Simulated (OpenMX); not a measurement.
# CdO (Monteponite) (Fm-3m) in OpenMX: notebook, part 2 of 2

OpenMX 3.8.5. Earlier steps stand in the parts before.

### 3 Single point, LDA, 12.97 Å³/atom

Contents of CdO.dat:

```
System.CurrrentDirectory             ./
System.Name                          CdO
DATA.PATH                            ./DFT_DATA13
level.of.stdout                      1
level.of.fileout                     0
Species.Number                       2
<Definition.of.Atomic.Species
  Cd  Cd7.0-s3p2d2           Cd_CA13
  O   O6.0-s2p2d1            O_CA13
Definition.of.Atomic.Species>

Atoms.Number                         2
Atoms.SpeciesAndCoordinates.Unit     FRAC
<Atoms.SpeciesAndCoordinates
    1  Cd    0.0000000000    0.0000000000    0.0000000000   6.000  6.000
    2  O     0.5000000000    0.5000000000    0.5000000000   3.000  3.000
Atoms.SpeciesAndCoordinates>

Atoms.UnitVectors.Unit               Ang
<Atoms.UnitVectors
     0.0000000000    2.3495000000    2.3495000000
     2.3495000000    0.0000000000    2.3495000000
     2.3495000000    2.3495000000    0.0000000000
Atoms.UnitVectors>

scf.XcType                           LDA
scf.SpinPolarization                 off
scf.ElectronicTemperature            580.226
scf.energycutoff                     500.0
scf.maxIter                          100
scf.EigenvalueSolver                 band
scf.Kgrid                            11 11 11
scf.Mixing.Type                      rmm-diisk
scf.Init.Mixing.Weight               0.05
scf.Min.Mixing.Weight                0.001
scf.Max.Mixing.Weight                0.3
scf.Mixing.History                   25
scf.Mixing.StartPulay                8
scf.criterion                        1.0e-8
MD.Type                              nomd
```

Potentials or basis: OpenMX 2013 LDA set, Cd7.0-s3p2d2, O6.0-s2p2d1, fixed grid of 36 × 36 × 36 points.

Run with:

```bash
openmx CdO.dat -nt 1 > CdO.std
```

CdO.out:

```text
Required cutoff energy (Ryd) for 3D-grids = 500.0000
      Used cutoff energy (Ryd) for 3D-grids = 486.6508, 486.6508, 486.6508
  Num. of grids of a-, b-, and c-axes = 36, 36, 36

  Num.Grid1.    36
  Num.Grid2.    36
  Num.Grid3.    36

  Cell_Volume =    175.046266006411 (Bohr^3)
  GridVol     =      0.003751848980 (Bohr^3)
  Cell vectors (bohr) of the grid cell (gtv)
    gtv_a =  0.000000000000,  0.123330866949,  0.123330866949
    gtv_b =  0.123330866949,  0.000000000000,  0.123330866949
    gtv_c =  0.123330866949,  0.123330866949,  0.000000000000
    |gtv_a| =  0.174416184699
    |gtv_b| =  0.174416184699
    |gtv_c| =  0.174416184699

***********************************************************

***********************************************************
                  SCF history at MD= 1
***********************************************************

   SCF=   1  NormRD=  1.000000000000  Uele= -8.457168341487
   SCF=   2  NormRD=  1.938682179229  Uele= -8.406860463726
   SCF=   3  NormRD=  1.872997723412  Uele= -8.398523779630
   SCF=   4  NormRD=  0.945902212235  Uele= -8.283914981435
   SCF=   5  NormRD=  0.475071063935  Uele= -8.218527102099
   SCF=   6  NormRD=  0.365910763350  Uele= -8.200725487323
   SCF=   7  NormRD=  0.256487762249  Uele= -8.206948442478
   SCF=   8  NormRD=  0.174725771471  Uele= -8.211179153695
   SCF=   9  NormRD=  0.004075358756  Uele= -8.216073300857
   SCF=  10  NormRD=  0.001664959313  Uele= -8.216137240339
   SCF=  11  NormRD=  0.001623217737  Uele= -8.216191544288
   SCF=  12  NormRD=  0.000015007287  Uele= -8.216004462901
   SCF=  13  NormRD=  0.000003983477  Uele= -8.216010120644
   SCF=  14  NormRD=  0.000000563172  Uele= -8.216008539203
   SCF=  15  NormRD=  0.000000058925  Uele= -8.216008311259
   SCF=  16  NormRD=  0.000000001817  Uele= -8.216008283839
   SCF=  17  NormRD=  0.000000000017  Uele= -8.216008284651

***********************************************************
        Total energy (Hartree) at MD = 1
***********************************************************

  Uele.         -8.216008284651

  Ukin.         50.944885065976
  UH0.        -903.437314365630
  UH1.           0.027185351576
  Una.         -44.583367931868
  Unl.           0.117444405502
  Uxc0.         -9.473694971994
  Uxc1.         -9.473694971994
  Ucore.       846.481028725907
  Uhub.          0.000000000000
  Ucs.           0.000000000000
  Uzs.           0.000000000000
  Uzo.           0.000000000000
  Uef.           0.000000000000
  UvdW           0.000000000000
  Utot.        -69.397528692526

  Note:
[... 19 lines left out ...]
  (see also PRB 72, 045121(2005) for the energy contributions)

  Chemical potential (Hartree)      -0.222232772663

***********************************************************
           Eigenvalues (Hartree) of SCF KS-eq.
***********************************************************

   Chemical Potential (Hatree) =  -0.22223277266292
   Number of States            =  17.99999999999998
   Eigenvalues
              Up-spin           Down-spin

   kloop=0
   k1=  -0.45454 k2=  -0.45455 k3=  -0.45454

    1   -0.82824183652378  -0.82824183652378
    2   -0.51054373626875  -0.51054373626875
    3   -0.49585605962890  -0.49585605962890
    4   -0.49585602058409  -0.49585602058409
    5   -0.45218237230835  -0.45218237230835
    6   -0.45218232203272  -0.45218232203272
[... 8 lines left out ...]
   15    0.61572574095814   0.61572574095814
   16    0.61572620215595   0.61572620215595
   [... 16 higher levels ...]

   kloop=1
   k1=  -0.45454 k2=  -0.45455 k3=  -0.36363

    1   -0.82957845960955  -0.82957845960955
    2   -0.50572354229704  -0.50572354229704
    3   -0.49378123776862  -0.49378123776862
    4   -0.49173051696203  -0.49173051696203
    5   -0.45462764752593  -0.45462764752593
    6   -0.45153052160901  -0.45153052160901
[... 8 lines left out ...]
   15    0.59168365118390   0.59168365118390
   16    0.63573210272087   0.63573210272087
   [... 16 higher levels ...]

   [... 663 further k-points ...]

   kloop=665
   k1=   0.00000 k2=  -0.00000 k3=   0.00000

    1   -0.85860367071463  -0.85860367071463
    2   -0.47303997740378  -0.47303997740378
    3   -0.47303996807497  -0.47303996807497
    4   -0.47303996461825  -0.47303996461825
    5   -0.46185479563751  -0.46185479563751
    6   -0.46185478755941  -0.46185478755941
[... 8 lines left out ...]
   15    0.43192539336804   0.43192539336804
   16    0.43192539602431   0.43192539602431
   [... 16 higher levels ...]

***********************************************************
                   Mulliken populations
***********************************************************

  Total spin moment (muB)   0.000000000

                    Up spin      Down spin     Sum           Diff
      1   Cd      5.762191186  5.762191186  11.524382371   0.000000000
      2    O      3.237808814  3.237808814   6.475617629   0.000000000

 Sum of MulP: up   =     9.00000 down          =     9.00000
              total=    18.00000 ideal(neutral)=    18.00000

  Decomposed Mulliken populations

    1   Cd          Up spin      Down spin     Sum           Diff
            multiple
  s           0    0.353871226  0.353871226   0.707742451   0.000000000
   sum over m      0.353871226  0.353871226   0.707742451   0.000000000
  s           1    0.009778414  0.009778414   0.019556828   0.000000000
   sum over m      0.009778414  0.009778414   0.019556828   0.000000000
  s           2   -0.000994715 -0.000994715  -0.001989430   0.000000000
   sum over m     -0.000994715 -0.000994715  -0.001989430   0.000000000
   sum over m+mul  0.362654925  0.362654925   0.725309850   0.000000000
  px          0    0.105835367  0.105835367   0.211670735   0.000000000
  py          0    0.105835164  0.105835164   0.211670328   0.000000000
  pz          0    0.105835283  0.105835283   0.211670566   0.000000000
   sum over m      0.317505815  0.317505815   0.635011629   0.000000000
  px          1   -0.004371960 -0.004371960  -0.008743920   0.000000000
  py          1   -0.004371921 -0.004371921  -0.008743842   0.000000000
  pz          1   -0.004371875 -0.004371875  -0.008743750   0.000000000
   sum over m     -0.013115756 -0.013115756  -0.026231512   0.000000000
   sum over m+mul  0.304390059  0.304390059   0.608780118   0.000000000
  d3z^2-r^2   0    0.997267580  0.997267580   1.994535159   0.000000000
  dx^2-y^2    0    0.997267593  0.997267593   1.994535186   0.000000000
  dxy         0    0.996171133  0.996171133   1.992342265   0.000000000
  dxz         0    0.996171131  0.996171131   1.992342263   0.000000000
  dyz         0    0.996171112  0.996171112   1.992342223   0.000000000
   sum over m      4.983048548  4.983048548   9.966097096   0.000000000
  d3z^2-r^2   1    0.041731611  0.041731611   0.083463222   0.000000000
  dx^2-y^2    1    0.041731088  0.041731088   0.083462177   0.000000000
  dxy         1    0.009544977  0.009544977   0.019089954   0.000000000
  dxz         1    0.009544982  0.009544982   0.019089964   0.000000000
  dyz         1    0.009544995  0.009544995   0.019089991   0.000000000
   sum over m      0.112097654  0.112097654   0.224195307   0.000000000
   sum over m+mul  5.095146202  5.095146202  10.190292404   0.000000000

    2    O          Up spin      Down spin     Sum           Diff
            multiple
  s           0    0.923013053  0.923013053   1.846026107   0.000000000
   sum over m      0.923013053  0.923013053   1.846026107   0.000000000
  s           1   -0.007868386 -0.007868386  -0.015736771   0.000000000
   sum over m     -0.007868386 -0.007868386  -0.015736771   0.000000000
   sum over m+mul  0.915144668  0.915144668   1.830289336   0.000000000
  px          0    0.773786679  0.773786679   1.547573358   0.000000000
  py          0    0.773786914  0.773786914   1.547573829   0.000000000
  pz          0    0.773786943  0.773786943   1.547573885   0.000000000
   sum over m      2.321360536  2.321360536   4.642721072   0.000000000
  px          1   -0.000748053 -0.000748053  -0.001496105   0.000000000
  py          1   -0.000748038 -0.000748038  -0.001496075   0.000000000
  pz          1   -0.000748035 -0.000748035  -0.001496070   0.000000000
   sum over m     -0.002244125 -0.002244125  -0.004488250   0.000000000
   sum over m+mul  2.319116411  2.319116411   4.638232822   0.000000000
  d3z^2-r^2   0    0.001850373  0.001850373   0.003700747   0.000000000
  dx^2-y^2    0    0.001850369  0.001850369   0.003700738   0.000000000
  dxy         0   -0.000051002 -0.000051002  -0.000102004   0.000000000
  dxz         0   -0.000051002 -0.000051002  -0.000102004   0.000000000
  dyz         0   -0.000051003 -0.000051003  -0.000102005   0.000000000
   sum over m      0.003547735  0.003547735   0.007095471   0.000000000
   sum over m+mul  0.003547735  0.003547735   0.007095471   0.000000000

***********************************************************
       xyz-coordinates (Ang) and forces (Hartree/Bohr)
***********************************************************

<coordinates.forces
  2
    1    Cd     0.00000   0.00000   0.00000   0.000000000112 -0.000000000000  0.000000000000
    2     O     2.34950   2.34950   2.34950  -0.000000000112  0.000000000000  0.000000000000
coordinates.forces>

***********************************************************
       Fractional coordinates of the final structure
***********************************************************

     1     Cd     0.00000000000000   0.00000000000000   0.00000000000000
     2      O     0.50000000000000   0.50000000000000   0.50000000000000
```

Results:

* Free energy: -1888.4034 eV
* Band gap on the k mesh: none (metal or under the smearing width)
* Mulliken charges: Cd +0.48; O -0.48 e

Caveat: Mulliken charges move with the basis; the basis of atomic orbitals isn't converged, which shifts pressures, moduli and gaps.

### 4 Single point, LDA, 12.71 Å³/atom (volume scaled by 0.98)

CdO.dat, as its differences from that of step 3:

```diff
@@ -20,5 +20,5 @@
 <Atoms.UnitVectors
-     0.0000000000    2.3495000000    2.3495000000
-     2.3495000000    0.0000000000    2.3495000000
-     2.3495000000    2.3495000000    0.0000000000
+     0.0000000000    2.3337310685    2.3337310685
+     2.3337310685    0.0000000000    2.3337310685
+     2.3337310685    2.3337310685    0.0000000000
 Atoms.UnitVectors>
@@ -28,3 +28,2 @@
 scf.ElectronicTemperature            580.226
-scf.energycutoff                     500.0
 scf.maxIter                          100
@@ -40 +39,3 @@
 MD.Type                              nomd
+scf.Ngrid                            36 36 36
+scf.energycutoff                     500.0
```

Run with:

```bash
openmx CdO.dat -nt 1 > CdO.std
```

Results (log left out):

| Property | Result |
| --- | --- |
| Free energy | -1888.4139 eV |
| Band gap on the k mesh | none (metal or under the smearing width) |
| Mulliken charges | Cd +0.48; O -0.48 e |

Caveat: Mulliken charges move with the basis; the basis of atomic orbitals isn't converged, which shifts pressures, moduli and gaps.

### 5 Single point, LDA, 13.23 Å³/atom (volume scaled by 1.02)

CdO.dat, as its differences from that of step 4:

```diff
@@ -20,5 +20,5 @@
 <Atoms.UnitVectors
-     0.0000000000    2.3337310685    2.3337310685
-     2.3337310685    0.0000000000    2.3337310685
-     2.3337310685    2.3337310685    0.0000000000
+     0.0000000000    2.3650600561    2.3650600561
+     2.3650600561    0.0000000000    2.3650600561
+     2.3650600561    2.3650600561    0.0000000000
 Atoms.UnitVectors>
```

Run with:

```bash
openmx CdO.dat -nt 1 > CdO.std
```

Results (log left out):

```
Free energy            : -1888.3837 eV
Band gap on the k mesh : none (metal or under the smearing width)
Mulliken charges       : Cd +0.48; O -0.48 e
```

Caveat: Mulliken charges move with the basis; the basis of atomic orbitals isn't converged, which shifts pressures, moduli and gaps.

### 6 Single point, LDA, 12.45 Å³/atom (volume scaled by 0.96)

CdO.dat, as its differences from that of step 5:

```diff
@@ -20,5 +20,5 @@
 <Atoms.UnitVectors
-     0.0000000000    2.3650600561    2.3650600561
-     2.3650600561    0.0000000000    2.3650600561
-     2.3650600561    2.3650600561    0.0000000000
+     0.0000000000    2.3177461075    2.3177461075
+     2.3177461075    0.0000000000    2.3177461075
+     2.3177461075    2.3177461075    0.0000000000
 Atoms.UnitVectors>
```

Potentials or basis: OpenMX 2013 LDA set, Cd7.0-s3p2d2, O6.0-s2p2d1, fixed grid of 36 × 36 × 36 points.

Run with:

```bash
openmx CdO.dat -nt 1 > CdO.std
```

The run converged. Its results:

| Item | Value |
| --- | --- |
| Free energy | -1888.4143 eV |
| Band gap on the k mesh | none (metal or under the smearing width) |
| Mulliken charges | Cd +0.48; O -0.48 e |

Caveat: Mulliken charges move with the basis; the basis of atomic orbitals isn't converged, which shifts pressures, moduli and gaps.

### 7 Single point, LDA, 13.49 Å³/atom (volume scaled by 1.04)

CdO.dat, as its differences from that of step 6:

```diff
@@ -20,5 +20,5 @@
 <Atoms.UnitVectors
-     0.0000000000    2.3177461075    2.3177461075
-     2.3177461075    0.0000000000    2.3177461075
-     2.3177461075    2.3177461075    0.0000000000
+     0.0000000000    2.3804180193    2.3804180193
+     2.3804180193    0.0000000000    2.3804180193
+     2.3804180193    2.3804180193    0.0000000000
 Atoms.UnitVectors>
```

Run with:

```bash
openmx CdO.dat -nt 1 > CdO.std
```

The run converged. Its results:

- Free energy: -1888.3565 eV
- Band gap on the k mesh: none (metal or under the smearing width)
- Mulliken charges: Cd +0.48; O -0.48 e

Caveat: Mulliken charges move with the basis; the basis of atomic orbitals isn't converged, which shifts pressures, moduli and gaps.

### 8 Single point, LDA, 12.19 Å³/atom (volume scaled by 0.94)

CdO.dat, as its differences from that of step 7:

```diff
@@ -20,5 +20,5 @@
 <Atoms.UnitVectors
-     0.0000000000    2.3804180193    2.3804180193
-     2.3804180193    0.0000000000    2.3804180193
-     2.3804180193    2.3804180193    0.0000000000
+     0.0000000000    2.3015375624    2.3015375624
+     2.3015375624    0.0000000000    2.3015375624
+     2.3015375624    2.3015375624    0.0000000000
 Atoms.UnitVectors>
```

Run with:

```bash
openmx CdO.dat -nt 1 > CdO.std
```

It converged, with:

```
Free energy            : -1888.4038 eV
Band gap on the k mesh : none (metal or under the smearing width)
Mulliken charges       : Cd +0.48; O -0.48 e
```

Caveat: Mulliken charges move with the basis; the basis of atomic orbitals isn't converged, which shifts pressures, moduli and gaps.

### 9 Single point, LDA, 13.75 Å³/atom (volume scaled by 1.06)

CdO.dat, as its differences from that of step 8:

```diff
@@ -20,5 +20,5 @@
 <Atoms.UnitVectors
-     0.0000000000    2.3015375624    2.3015375624
-     2.3015375624    0.0000000000    2.3015375624
-     2.3015375624    2.3015375624    0.0000000000
+     0.0000000000    2.3955803263    2.3955803263
+     2.3955803263    0.0000000000    2.3955803263
+     2.3955803263    2.3955803263    0.0000000000
 Atoms.UnitVectors>
```

Potentials or basis: OpenMX 2013 LDA set, Cd7.0-s3p2d2, O6.0-s2p2d1, fixed grid of 36 × 36 × 36 points.

Run with:

```bash
openmx CdO.dat -nt 1 > CdO.std
```

It converged, with:

| Item | Value |
| --- | --- |
| Free energy | -1888.3224 eV |
| Band gap on the k mesh | none (metal or under the smearing width) |
| Mulliken charges | Cd +0.48; O -0.48 e |

Caveat: Mulliken charges move with the basis; the basis of atomic orbitals isn't converged, which shifts pressures, moduli and gaps.

### 10 Equation of state, LDA

This step only gathers the single runs of the series.

The run converged. Its results:

| Item | Value |
| --- | --- |
| Equilibrium volume | 12.56 Å³/atom |
| Bulk modulus | 160 GPa |
| Pressure derivative of the bulk modulus | 5.0 (rough: it moves with the points fitted) |

Energy against volume, from the lowest point:
| volume (Å³/atom) | energy (meV/atom) |
| --- | --- |
| 12.191 | 5.25 |
| 12.451 | 0.00 |
| 12.710 | 0.21 |
| 12.970 | 5.46 |
| 13.229 | 15.33 |
| 13.488 | 28.93 |
| 13.748 | 45.96 |

Caveat: volumes in these bases differ from converged ones by about 1 %, for some elements by several; the basis of atomic orbitals isn't converged, which shifts pressures, moduli and gaps.
